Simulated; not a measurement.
# Fe: energy and pressure over a range of volumes

An exercise on one series of results from a longer session: the logs are not shown, and one member is left open.

Method: DFT r²SCAN, scalar-relativistic.

## The starting structure

Symmetry: Im-3m, No. 229, cubic system. Conventional cell: a = 2.863 Å, b = 2.863 Å, c = 2.863 Å, α = 90.00°, β = 90.00°, γ = 90.00°. Fe (site symmetry m-3m) is surrounded by 8 Fe at 2.48 Å.

As a file:

```
Fe
1.0
    -1.43152    1.43152    1.43152
     1.43152   -1.43152    1.43152
     1.43152    1.43152   -1.43152
Fe
1
Cartesian
  0.0000 0.0000 0.0000
```

The cell is one relaxed in the Materials Project, used as it stands.

The first run:

Input file input.yaml:

```yaml
crystal:
  lattice:
    - [-1.4025434916, 1.4025434916, 1.4025434916]
    - [1.4025434916, -1.4025434916, 1.4025434916]
    - [1.4025434916, 1.4025434916, -1.4025434916]
  atoms:
    - { symbol: Fe, position: [0.0, 0.0, 0.0], spin: 3.0 }
magnetization:
  spin_polarized: true
kpoints:
  mp_grid: { grid: [16, 16, 16] }
scf:
  occupations: { method: fermi_dirac, width: 0.08 }
hamiltonian:
  xc: r2scan
  pseudopotentials: { kind: all_electron, lapw: { basis_error: 0.001 } }
output:
  forces: true
  stress: true
  eigenvalues: true
```

Among the steps run: Volume × 0.9405, LAPW; Volume × 0.9405, PAW; Volume × 0.9405, crystal datasets; Volume × 0.97, LAPW; Volume × 0.97, PAW; Volume × 1.03, LAPW; Volume × 1.03, PAW; Volume × 1.06, LAPW; Volume × 1.06, PAW; Volume × 1.06, crystal datasets.

One table of the session follows, with a row left open; its other results are not shown here.

It belongs to the step «The equation of state». 

| method | volume (Å³/atom) | moment Fe (μB) |
| --- | --- | --- |
| LAPW | 11.036 | 2.70 |
| LAPW | 11.382 | 2.73 |
| LAPW | 11.734 | 2.77 |
| LAPW | 12.086 | ? |
| LAPW | 12.438 | 2.86 |
| PAW | 11.036 | 2.71 |
| PAW | 11.382 | 2.74 |
| PAW | 11.734 | 2.78 |
| PAW | 12.086 | 2.83 |
| PAW | 12.438 | 2.89 |
| crystal datasets | 11.036 | 2.71 |
| crystal datasets | 11.734 | 2.79 |
| crystal datasets | 12.438 | 2.89 |

**Question.** Estimate the row for LAPW, 12.086.

As computed: moment Fe (μB): 2.81. In the column «moment Fe (μB)» it lies between crystal datasets, 11.734 (2.79) and PAW, 12.086 (2.83).

Limits of these values: Warnings in the runs' records: stability check not made, printed levels off, crystal datasets made, band levels unverified.

Time and hardware: 13 timed runs behind this took 5.7 to 22 s of wall time each (median 18 s), on one thread (processor not recorded). The program was a development build.
